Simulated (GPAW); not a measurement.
## SrC2: single point with PBE

The system is SrC2.

```
Sr C
1.0
     2.51733    1.45338    2.30666
    -2.51733    1.45338    2.30666
     0.00000   -2.90676    2.30666
Sr C
1 2
Cartesian
  -0.0173 -0.0149 0.0358
  0.0087 -0.0062 2.8828
  0.0105 0.0354 4.1328
```

The cell comes from a database or a generator and needn't be the stable form of this composition.

The cell isn't the ideal one: atoms moved at random, drawn with an rms of 0.05 Å.

| Quantity | Value |
| --- | --- |
| Program | GPAW 26.7.0 |
| Task | single point |
| Functional | PBE |
| Potentials or basis | GPAW PAW data sets (gpaw-data 1.2.1) |
| Cutoff | 800 eV |
| Basis | pw |
| k mesh | 7 × 7 × 7 |
| Occupations | fermi-dirac, width 0.05 eV |
| Spin | no spin polarisation |
| Maxiter | 150 |

```json
{"Pressure": "1.2 GPa", "Largest force": "1.172 eV/Å", "Band gap on the k mesh": "1.85 eV, indirect (least direct gap 2.63 eV)"}
```

Forces on the atoms (eV/Å):
```
Sr   0.028  0.036  0.036
C   -0.012  0.031 -1.172
C   -0.016 -0.067  1.136
```

Stress tensor (GPa, compression positive):
```
-0.01  0.03  0.01
 0.03 -0.55  0.52
 0.01  0.52  4.30
```

Levels at points of the mesh, in eV from the valence-band top:
```
           k point  band 7  band 8  band 9  band 10  band 11  band 12
(0.00, 0.00, 0.00)   -2.38   -0.84   -0.79     1.85     1.93     6.22
```

Run time: 2.1 min on 1 thread of Arm Neoverse V1 (shared host), peak memory 0.38 GiB.

Caveat: an odd mesh through Γ misses points on the zone boundary, where band edges often lie.
